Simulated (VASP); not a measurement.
Zr2CuS4:

```
CELL_PARAMETERS angstrom
0.00000 5.18900 5.18900
5.18900 0.00000 5.18900
5.18900 5.18900 0.00000
ATOMIC_POSITIONS crystal
Zr 0.12500 0.12500 0.12500
Zr 0.62500 0.12500 0.12500
Zr 0.12500 0.12500 0.62500
Zr 0.12500 0.62500 0.12500
Cu 0.50000 0.50000 0.50000
Cu 0.75000 0.75000 0.75000
S 0.87500 0.87500 0.87500
S 0.87500 0.37500 0.37500
S 0.87500 0.87500 0.37500
S 0.37500 0.87500 0.37500
S 0.37500 0.87500 0.87500
S 0.37500 0.37500 0.37500
S 0.87500 0.37500 0.87500
S 0.37500 0.37500 0.87500
```

The cell isn't the ideal one: ions relaxed at fixed cell.

- Program: VASP 6.6.1
- Task: relaxation of the atoms
- Functional: PBE
- Potentials or basis: VASP PAW PBE potentials, release 64 (Zr_sv, Cu, S)
- Cutoff: 520 eV
- k mesh: 6 × 6 × 6
- Occupations: fermi-dirac, width 0.05 eV
- Spin: no spin polarisation

At the start: pressure 0.9 GPa; volume 19.96 Å³/atom.

Task: Where does the relaxation end?

Result: Over 3 steps the energy falls by 2.9 meV/atom; space group Fd-3m (No. 227, to 0.05 Å).

The path:
```csv
step,energy change (eV),largest force (eV/Å),pressure (GPa)
1,0.0000,0.4195,0.95
2,-0.0399,0.0752,1.48
3,-0.0413,0.0009,1.57
```

Final structure:
```
Zr Cu S
1.0
     0.00000    5.18900    5.18900
     5.18900    0.00000    5.18900
     5.18900    5.18900    0.00000
Zr Cu S
4 2 8
Direct
  0.12500 0.12500 0.12500
  0.62500 0.12500 0.12500
  0.12500 0.12500 0.62500
  0.12500 0.62500 0.12500
  0.50000 0.50000 0.50000
  0.75000 0.75000 0.75000
  0.87638 0.87638 0.87638
  0.87913 0.37362 0.37362
  0.87638 0.87638 0.37087
  0.37362 0.87913 0.37362
  0.37087 0.87638 0.87638
  0.37362 0.37362 0.37362
  0.87638 0.37087 0.87638
  0.37362 0.37362 0.87913
```

Caveat: the run has no spin polarisation.

Run time: the PBE relaxation behind this (14 atoms in its input) took 25 min of wall time on one MPI rank of Intel Xeon Platinum 8488C (Sapphire Rapids). Launch command: `mpirun -np 1 vasp_std > vasp.out`. The host was shared, so the time is rough.
